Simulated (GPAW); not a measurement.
# CsGeBr3 (Pm-3m) in GPAW: convergence with grid spacing (A)

Aim: find how far grid spacing (A) must go before the results for CsGeBr3 settle, at PBE. This setting moves, with any that are tied to it; all else stays.

Program: GPAW 26.7.0. These are calculated values, not measurements. Logs are shortened: lines on timing, memory, paths and dates and some standing lists are left out, and cuts for length are marked. The log counts tension as positive stress, the text compression.

### Step 1. Starting point

Symmetry: Pm-3m, No. 221, cubic system. Conventional cell: a = 5.533 Å, b = 5.533 Å, c = 5.533 Å, α = 90.00°, β = 90.00°, γ = 90.00°. Around Cs (site symmetry m-3m) lie 12 Br at 3.91 Å. Br (site symmetry 4/mmm) has 2 Ge at 2.77 Å as nearest neighbours. Ge (site symmetry m-3m) is surrounded by 6 Br at 2.77 Å.

The cell comes from a database or a generator and needn't be the stable form of this composition.

### Step 2. With grid spacing (A) 0.26

Contents of run.py:

```python
from ase import Atoms
from ase.dft.bandgap import bandgap
from ase.io import write
from gpaw import GPAW

atoms = Atoms(['Cs', 'Br', 'Br', 'Br', 'Ge'],
              cell=[[5.53332714, 0.0, 0.0],
                    [0.0, 5.53332714, 0.0],
                    [0.0, 0.0, 5.53332714]],
              scaled_positions=[[0.0, 0.0, 0.0],
                                [0.0, 0.5, 0.5],
                                [0.5, 0.0, 0.5],
                                [0.5, 0.5, 0.0],
                                [0.5, 0.5, 0.5]],
              pbc=True)

calc = GPAW(mode='fd',
            h=0.26,
            xc='PBE',
            kpts={'size': (5, 5, 5), 'gamma': True},
            occupations={'name': 'fermi-dirac', 'width': 0.05},
            nbands=31,
            convergence={'density': 1e-05, 'energy': 1e-05},
            maxiter=100,
            txt='gpaw.txt')
atoms.calc = calc
energy = atoms.get_potential_energy()
forces = atoms.get_forces()
calc.write('gs.gpw')
write('result.traj', atoms)
print(f'Energy: {energy:.6f} eV')
print('Forces (eV/A):')
print(forces.round(4))
print('Fermi level:', round(calc.get_fermi_level(), 4), 'eV')
print(f'Gap: {bandgap(calc)[0]:.4f} eV, direct: {bandgap(calc, direct=True)[0]:.4f} eV')
```

Potentials or basis: GPAW PAW data sets (gpaw-data 1.2.1), fd.

Command:

```
OMP_NUM_THREADS=1 python run.py
```

It took 24 s on 1 thread of Arm Neoverse V1, shared host; peak memory 0.21 GiB.

What came out:

```yaml
Free_energy: -15.6289 eV
Band_gap_on_the_k_mesh: 2.08 eV, direct
```

### Step 3. With grid spacing (A) 0.23

Edit run.py of step 2 so:

```diff
@@ -17,3 +17,3 @@
 calc = GPAW(mode='fd',
-            h=0.26,
+            h=0.23,
             xc='PBE',
```

Potentials or basis: GPAW PAW data sets (gpaw-data 1.2.1), fd.

Command:

```
OMP_NUM_THREADS=1 python run.py
```

It took 36 s on 1 thread of Arm Neoverse V1, shared host; peak memory 0.27 GiB.

Results:

* Free energy: -15.7602 eV
* Band gap on the k mesh: 2.08 eV, direct

### Step 4. With grid spacing (A) 0.2

Edit run.py of step 3 so:

```diff
@@ -17,3 +17,3 @@
 calc = GPAW(mode='fd',
-            h=0.23,
+            h=0.2,
             xc='PBE',
```

Command:

```
OMP_NUM_THREADS=1 python run.py
```

Wall time 62 s (1 thread of Arm Neoverse V1, shared host); peak memory 0.37 GiB.

Results (log left out):

* Free energy: -15.8149 eV
* Band gap on the k mesh: 2.08 eV, direct

### Step 5. With grid spacing (A) 0.18

Edit run.py of step 4 so:

```diff
@@ -17,3 +17,3 @@
 calc = GPAW(mode='fd',
-            h=0.2,
+            h=0.18,
             xc='PBE',
```

Command:

```
OMP_NUM_THREADS=1 python run.py
```

Wall time 82 s (1 thread of Arm Neoverse V1, shared host); peak memory 0.5 GiB.

It converged, with:

| Quantity | Value |
| --- | --- |
| Free energy | -15.8260 eV |
| Band gap on the k mesh | 2.08 eV, direct |

### Step 6. With grid spacing (A) 0.16

Edit run.py of step 5 so:

```diff
@@ -17,3 +17,3 @@
 calc = GPAW(mode='fd',
-            h=0.18,
+            h=0.16,
             xc='PBE',
```

Potentials or basis: GPAW PAW data sets (gpaw-data 1.2.1), fd.

Command:

```
OMP_NUM_THREADS=1 python run.py
```

Wall time 2.5 min (1 thread of Arm Neoverse V1, shared host); peak memory 0.68 GiB.

It converged, with:

```
Free energy            : -15.8363 eV
Band gap on the k mesh : 2.08 eV, direct
```

### Step 7. With grid spacing (A) 0.14

Edit run.py of step 6 so:

```diff
@@ -17,3 +17,3 @@
 calc = GPAW(mode='fd',
-            h=0.16,
+            h=0.14,
             xc='PBE',
```

Command:

```
OMP_NUM_THREADS=1 python run.py
```

Wall time 3.8 min (1 thread of Arm Neoverse V1, shared host); peak memory 0.88 GiB.

Results (log left out):

```yaml
Free_energy: -15.8412 eV
Band_gap_on_the_k_mesh: 2.08 eV, direct
```

### Step 8. With grid spacing (A) 0.12

Edit run.py of step 7 so:

```diff
@@ -17,3 +17,3 @@
 calc = GPAW(mode='fd',
-            h=0.14,
+            h=0.12,
             xc='PBE',
```

Potentials or basis: GPAW PAW data sets (gpaw-data 1.2.1), fd.

Command:

```
OMP_NUM_THREADS=1 python run.py
```

gpaw.txt:

```text
__  _  _
 | _ |_)|_||  |
 |__||  | ||/\| - 26.7.0

Input parameters:
  mode=FD(),
  convergence={'density': 1e-05, 'energy': 1e-05},
  h=0.12,
  kpts=MonkhorstPack(size=(5, 5, 5), gamma=True),
  maxiter=100,
  nbands=31,
  occupations=Occupations(name='fermi-dirac', width=0.05),
  xc=XC(name='PBE')

Diagonalizing LCAO Hamiltonian
Converting LCAO to fd mode
    .-------------.
   /|             |
  / |             |
 *  |             |
 |  |             |
 | Br     Ge      |
 |  |   Br        |
 |  .-------------.
 | /      Br     /
 |/             /
 Cs------------*

Atoms  # Å, Bohr magnetons
|   | symbol |        x |        y |        z |    initial magnetic moments |
|---|--------|----------|----------|----------|-----------------------------|
| 0 |     Cs | 0.000000 | 0.000000 | 0.000000 | ( 0.0000,  0.0000,  0.0000) |
| 1 |     Br | 0.000000 | 2.766664 | 2.766664 | ( 0.0000,  0.0000,  0.0000) |
| 2 |     Br | 2.766664 | 0.000000 | 2.766664 | ( 0.0000,  0.0000,  0.0000) |
| 3 |     Br | 2.766664 | 2.766664 | 0.000000 | ( 0.0000,  0.0000,  0.0000) |
| 4 |     Ge | 2.766664 | 2.766664 | 2.766664 | ( 0.0000,  0.0000,  0.0000) |

Unit cell  # Å
| periodic |        x |        y |        z |  lengths |    angles |
|----------|----------|----------|----------|----------|-----------|
|      yes | 5.533327 | 0.000000 | 0.000000 | 5.533327 | 90.000000 |
|      yes | 0.000000 | 5.533327 | 0.000000 | 5.533327 | 90.000000 |
|      yes | 0.000000 | 0.000000 | 5.533327 | 5.533327 | 90.000000 |

Number of symmetries: 48
Symmetry operations  # r_c * U_cc + t_c -> r_c
|    | kind |            matrix            |
|----|------|------------------------------|
|  0 |  E   |  1, 0, 0,  0, 1, 0,  0, 0, 1 |
|  1 |  σ   |  1, 0, 0,  0, 1, 0,  0, 0,-1 |
|  2 |  σ   |  1, 0, 0,  0, 0, 1,  0, 1, 0 |
|  3 |  C4  |  1, 0, 0,  0, 0, 1,  0,-1, 0 |
|  4 |  C4  |  1, 0, 0,  0, 0,-1,  0, 1, 0 |
|  5 |  σ   |  1, 0, 0,  0, 0,-1,  0,-1, 0 |
|  6 |  σ   |  1, 0, 0,  0,-1, 0,  0, 0, 1 |
|  7 |  C2  |  1, 0, 0,  0,-1, 0,  0, 0,-1 |
|  8 |  σ   |  0, 1, 0,  1, 0, 0,  0, 0, 1 |
[... 182 lines left out ...]

xc functional:
  name: PBE with 2 nearest neighbor stencil
interpolation: tri-quintic # 5. degree polynomial

convergence criteria:
- Maximum integral of absolute [dens]ity change: 1e-05 electrons / valence electron
- Maximum [total energy] change in last 3 cyles: 1e-05 eV / valence electron
- Maximum integral of absolute [eigenst]ate change: 4e-08 eV^2 / valence electron
maximum number of iterations: 100

SCF iterations
|iter     | |      energy | eigst |  dens |
|---------|-|-------------|-------|-------|
|iter:   1| |  -16.187441 | +0.66 |       |
|iter:   2| |  -16.162874 | -0.22 | -1.25 |
|iter:   3| |  -15.845534 | -0.29 | -1.30 |
|iter:   4| |  -15.837930 | -0.99 | -1.70 |
|iter:   5| |  -15.840417 | -1.70 | -2.06 |
|iter:   6| |  -15.840756 | -2.52 | -2.97 |
|iter:   7| |  -15.840832 | -3.23 | -3.35 |
|iter:   8| |  -15.840847c| -3.77 | -3.96 |
|iter:   9| |  -15.840852c| -4.32 | -4.53 |
|iter:  10| |  -15.840853c| -4.80 | -4.95 |
|iter:  11| |  -15.840853c| -5.34 | -5.14c|
|iter:  12| |  -15.840853c| -5.84 | -5.86c|
|iter:  13| |  -15.840853c| -6.33 | -5.78c|
|iter:  14| |  -15.840853c| -6.84 | -6.16c|
|iter:  15| |  -15.840853c| -7.34 | -6.09c|
|iter:  16| |  -15.840853c| -7.67c| -6.32c|

Converged in 16 steps
Energy contributions relative to reference atoms: (reference = -481604.457526)

Energy contributions:
  Kinetic:          23.113860
  Coulomb:         -23.256810
  Zero:             -0.044620
  External:          0.000000
  Xc:              -15.653283
  Entropy:          -0.000000
  Spinorbit:         0.000000
  ----------------------------
  Free energy:     -15.840853
  Extrapolated:    -15.840853

dipole moment: (-53.127615, -53.127615, -53.127615)  # |e|*Ang

Fermi level: 3.682
Eigenvalues  # (at kpt = [0.000, 0.000, 0.000])
| band index |      eig [eV] | occ [0-2] |
|------------|---------------|-----------|
|          0 |       -17.790 |     2.000 |
|        ... |               |           |
|          9 |        -1.579 |     2.000 |
|         10 |        -1.579 |     2.000 |
|         11 |         1.051 |     2.000 |
|         12 |         1.051 |     2.000 |
|         13 |         1.051 |     2.000 |
|         14 |         1.298 |     2.000 |
[... 8 lines left out ...]
|         23 |         8.977 |     0.000 |
|         24 |         9.258 |     0.000 |
|        ... |               |           |
|         30 |        15.898 |     0.000 |

Gap: 2.079 eV
Transition (v -> c):
  (s=0, k=9, n=16, [0.40, 0.40, 0.40]) -> (s=0, k=9, n=17, [0.40, 0.40, 0.40])
No difference between direct/indirect transitions

Forces  # eV/Ang
|       x |        y |       z |
|---------|----------|---------|
| 0.00000 | -0.00000 | 0.00000 |  # Cs   0
| 0.00000 | -0.00000 | 0.00000 |  # Br   1
| 0.00000 |  0.00000 | 0.00000 |  # Br   2
| 0.00000 |  0.00000 | 0.00000 |  # Br   3
| 0.00000 |  0.00000 | 0.00000 |  # Ge   4

# Writing to gs.gpw (mode='')
```

It took 10 min on 1 thread of Arm Neoverse V1, shared host; peak memory 1.5 GiB.

What came out:

```yaml
Free_energy: -15.8409 eV
Band_gap_on_the_k_mesh: 2.08 eV, direct
```

### Step 9. The series at a glance

```csv
grid spacing (A),"energy less the tightest run, at zero smearing (meV/atom)",SCF cycles,CPU time (s),peak memory (GiB)
0.26,42.39,11,24,0.21
0.23,16.14,11,36,0.27
0.2,5.20,12,62,0.37
0.18,2.98,11,82,0.5
0.16,0.92,13,150,0.68
0.14,-0.07,13,230,0.88
0.12,0.00,16,610,1.5
```

Against the tightest run, the energy stays within 1 meV/atom from 0.16 on. The tightest run that finished is the yardstick and may itself not be fully converged.

Caveats: the real-space grid adds noise to forces; spin-orbit coupling is left out, which moves the levels of the heavy elements; an odd mesh through Γ misses points on the zone boundary, where band edges often lie.
